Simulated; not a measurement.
C₂H₂ on several surfaces: where does it stick?

Plane-wave DFT, PBE+D3(BJ), scalar-relativistic PAW potentials, cutoff 420 eV, no spin-orbit coupling; no spin polarisation. One C₂H₂ on the relaxed slab of each surface, relaxed from 2 to 3 starts; the lowest end is kept. E_ads counts from the clean slab and the free molecule, negative is bound, no zero-point or thermal terms.

| surface | area per molecule (Å²) | slab thickness (Å) |
| --- | --- | --- |
| Ti (P6_3/mmc)(001), top plane Ti | 29 | 6.9 |
| Rh (Fm-3m)(100), top plane Rh | 29 | 5.7 |
| PtSe₂ (P-3m1)(001), top plane Se | 49 | 2.6 |

**Question.** Order the surfaces by binding, and say what becomes of the molecule.

**Answer.**
| surface | E_ads (eV) | ends as | lowest atom over the slab (Å) |
| --- | --- | --- | --- |
| Ti (P6_3/mmc)(001), top plane Ti | -5.00 | one piece | 1.33 |
| Rh (Fm-3m)(100), top plane Rh | -3.33 | one piece | 1.44 |
| PtSe₂ (P-3m1)(001), top plane Se | -0.20 | one piece | 2.79 |

**Question.** What does that mean for selective growth or etching at 500 K?

**Answer.** Where it stays in one piece the residence time is τ = 10⁻¹³ s × exp(−E_ads/k_BT): Ti (P6_3/mmc)(001), top plane Ti 10^37 s, Rh (Fm-3m)(100), top plane Rh 10^21 s, PtSe₂ (P-3m1)(001), top plane Se 10^-11 s. Times of over a second mean that it doesn't desorb within a process step: it stays, reacts or is displaced. The spread of 4.80 eV between the strongest and the weakest surface is 111 k_BT, which favours Ti (P6_3/mmc)(001), top plane Ti. Selectivity in a process also hangs on barriers, coverage, defects and the groups that really cover the surface; few starts were tried, so lower ends can exist.

Spin-orbit coupling, left out, matters for the members with heavy elements. Slabs are thin, meshes coarse (errors of a tenth or two of an eV), and their faces ideal or simply closed, not reconstructed as in a reactor.

Cost: about 170 core-minutes for the runs cited, on Intel Xeon 6975P-C (Granite Rapids), Arm Neoverse V2, AMD EPYC 7R43 (Zen 3) (shared hosts).